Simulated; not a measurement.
ZnSe: Ni on a Zn site

Method: DFT PBE, scalar-relativistic, plane waves, PAW. Settings: 420 eV cutoff, 2×2×2 k-mesh, shifted by half a step, Gaussian smearing of 0.01 eV, collinear spin.

Host crystal, relaxed:

```
CELL_PARAMETERS angstrom
0.00000 2.86588 2.86588
2.86588 0.00000 2.86588
2.86588 2.86588 0.00000
ATOMIC_POSITIONS crystal
Zn 0.00000 0.00000 0.00000
Se 0.75000 0.75000 0.75000
```

Supercell of 32 atoms, rows in host cell vectors: -3 1 1; 1 1 -3; 1 -3 1. Atoms relax at the host's cell from a start displaced at random by 0.05 Å near the defect, so other minima may exist. The cell is small, so energies carry finite-size errors of tenths of an eV. The host's Kohn–Sham gap is 1.15 eV. Atoms are taken from and returned to the elements' standard states. Charged cells are corrected for image charges with the computed static dielectric tensor (mean 10.8) and aligned with the host's potential at far atoms (alignment terms reach 0.03 eV; the program doubts the alignment in some charges, where it is up to 0.03 eV). No band-filling term is added, and the Fermi level counts from the host's valence band top.

Defect: Ni on a Zn site at (0.000, 0.000, 0.000) of the host cell.

(1) What is the formation energy of the neutral defect?

(2) Does the neutral defect carry a moment, and how do its surroundings relax?

(3) Charges +1, 0, -1 were computed. Which is stable where in the gap?

Results:

(1) 1.81 eV.

(2) It changes the cell's moment by 2.00 μB. The nearest neighbours before are 4 Se at 2.48 Å; after relaxation the atoms near the site are 1 Se at 2.40 Å, 3 Se at 2.42 Å; the largest move is 0.11 Å.

(3) Among the charges computed the stable one is +1 at the valence band top, changing to 0 at 0.02 eV, changing to -1 at 1.12 eV. In charge -1 the cell has partly filled bands: a level of the defect may be part filled, the carrier may sit in the host's bands, or levels may cross between the k points, so transitions that involve it are doubtful. Levels between neighbouring charges: (+1/0) 0.02 eV, (0/-1) 1.12 eV.

Timing: 7 of the runs behind this took 9.8 s to 7.9 min of wall time each (median 17 s), on 1 to 4 threads of AMD EPYC 9R45 (Zen 5) or Intel Xeon Platinum 8488C (Sapphire Rapids), where recorded. Of these: PBE single point, 12 s on 4 threads; PBE relaxation (3 runs), 2.4 to 7.9 min each on 4 threads. Launch command of the longest: `dft run input.yaml --threads 4 --pin off --max-ram 10240MiB --backend cpu --events-out ev --progress --plain --runs-dir out`. The times give a sense of scale, and aren't a controlled comparison. Some machines were shared, and the program was a development build.
